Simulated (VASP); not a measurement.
Runs of VASP 6.6.1 on SiC (Moissanite 3C). It takes space group F-43m (No. 216, cubic). The conventional cell has a = 4.358 Å, b = 4.358 Å, c = 4.358 Å, α = 90.00°, β = 90.00°, γ = 90.00°. Si (site symmetry -43m) is surrounded by 4 C at 1.89 Å. Around C (site symmetry -43m) lie 4 Si at 1.89 Å. 

| task | level | potentials or basis | cell | k mesh | cutoff (eV) | smearing | ladder | grid for exact exchange (PRECFOCK) | exchange at q = 0 | GW scheme | GW iterations | mesh quality | gap on the mesh (eV) | pressure (GPa) | relaxed volume (Å³/atom) |
| --- | --- | --- | --- | --- | --- | --- | --- | --- | --- | --- | --- | --- | --- | --- | --- |
| relaxation of cell and atoms | PBEsol+rVV10 | VASP PAW PBE potentials, release 64 (Si, C) | relaxed | 10 × 10 × 10 | 600 | fermi-dirac 0.05 eV | - | - | - | - | - | not flagged | (d) | 0.0 | (b) |
| band structure | HSE03 | VASP PAW PBE potentials, release 64 (Si, C) | as given | 8 × 8 × 8 | 520 | gaussian 0.02 eV | free | Fast | - | - | - | not flagged | (c) | -1.4 | - |
| relaxation of cell and atoms | BEEF-vdW | VASP PAW PBE potentials, release 64 (Si, C) | relaxed | 10 × 10 × 10 | 600 | fermi-dirac 0.05 eV | - | - | - | - | - | not flagged | 1.58 | 0.0 | 10.44 |
| relaxation of cell and atoms | HSE03 | VASP PAW PBE potentials, release 64 (Si, C) | relaxed | 5 × 5 × 5 | 600 | fermi-dirac 0.05 eV | - | Fast | - | - | - | coarse | 2.53 | 0.0 | 10.28 |
| band structure | PBEsol0 | VASP PAW PBE potentials, release 64 (Si, C) | as given | 5 × 5 × 5 | 520 | fermi-dirac 0.05 eV | - | Fast | truncated | - | - | coarse | - | -3.9 | - |
| relaxation of cell and atoms | PBE | VASP PAW PBE potentials, release 54 (Si, C) | relaxed | 10 × 10 × 10 | 580 | fermi-dirac 0.05 eV | - | - | - | - | - | not flagged | 1.37 | 0.0 | 10.49 |
| band structure | PBE | VASP PAW PBE potentials, release 64 (Si, C) | as given | 10 × 10 × 10 | 900 | fermi-dirac 0.05 eV | - | - | - | - | - | not flagged | (a) | - | - |

Alike in all rows: no spin polarisation.

Problem. Estimate the missing entries.

Solution. (a) 1.36; (b) 10.33; (c) 2.03; (d) 1.22.

Caveats: some runs use coarse meshes; the PAW data sets were made with another functional, which shifts forces and pressure a little (some runs); an odd mesh through Γ misses points on the zone boundary, where band edges often lie (some runs).

Not every run made on this cell is shown here.

Timing: 7 timed runs behind this (inputs of 2 atoms) needed 9.2 s to 6.5 min of wall time each (median 1.8 min), on 1 to 4 MPI ranks of various AMD EPYC and Intel Xeon processors. For example: PBE cell relaxation, 9.2 s on one MPI rank; PBE band structure, 58 s on one MPI rank; HSE03 cell relaxation, 1.8 min on one MPI rank; BEEF-vdW cell relaxation, 2.8 min on one MPI rank; HSE03 band structure, 5.6 min on 4 MPI ranks; PBEsol0 band structure, 6.5 min on one MPI rank. Launch command of the longest: `mpirun -np 1 vasp_std > vasp.out`. Each time covers all that its run computed. The hosts were shared, so the times are rough.
